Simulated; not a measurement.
# Sr3SbN: excitons and shallow donors from band masses and screening

Theory: DFT PBE, scalar-relativistic, plane waves, PAW.

Plane waves to 420 eV, a k mesh through Γ of 8×8×8 on the computed 5-atom cell and Gaussian smearing (0.01 eV); no spin polarisation.

Relaxed cell: Pm-3m, a = 5.207 Å, b = 5.207 Å, c = 5.207 Å, α = 90.00°, β = 90.00°, γ = 90.00°, 5 atoms in the primitive cell. Whether it is the stable form of this composition wasn't checked.

The calculation gives a Kohn–Sham gap of 0.29 eV, an electron mass of 0.194 mₑ and a hole mass of 0.211 mₑ (harmonic means over x, y, z and over the bands degenerate at each edge), and ε∞ = 11.13 (independent particles, mean of the diagonal).

Question: Estimate the binding energy and radius of a Wannier–Mott exciton and of a shallow donor, and say whether the hydrogenic model can hold.

Answer: The reduced mass is μ = mₙmₕ/(mₙ + mₕ) = 0.101 mₑ, with mₙ and mₕ the band masses. With E_b = 13.606 eV × μ/ε² and a = 0.529 Å × ε/μ (μ in mₑ) the exciton has E_b = 11.1 meV and a = 58 Å. For a donor μ is the electron mass: 21 meV and 30 Å. The exciton's radius is 11 times the shortest lattice vector (5.21 Å), so the continuum picture is reasonable. In a polar crystal the ions screen too, so a state bound more weakly than an optical phonon feels the larger static constant, which lowers the energy and widens the orbit. The other way, the small Kohn–Sham gap and the missing local fields make ε∞ too large and the masses tend to be too light, which underbinds.

Spin-orbit coupling is left out, which matters for the bands of heavy elements.

Timing: 4 of the runs behind this (inputs of 5 atoms) took 13 s to 2.5 min of wall time each, on one thread of Arm Neoverse V2. Among them: PBE single point, 61 s. Launch command: `dft run input.yaml --threads 1 --pin off --max-ram 2560MiB --backend cpu --events-out ev --progress --plain --runs-dir out`. The hosts were shared, and the program was a development build.
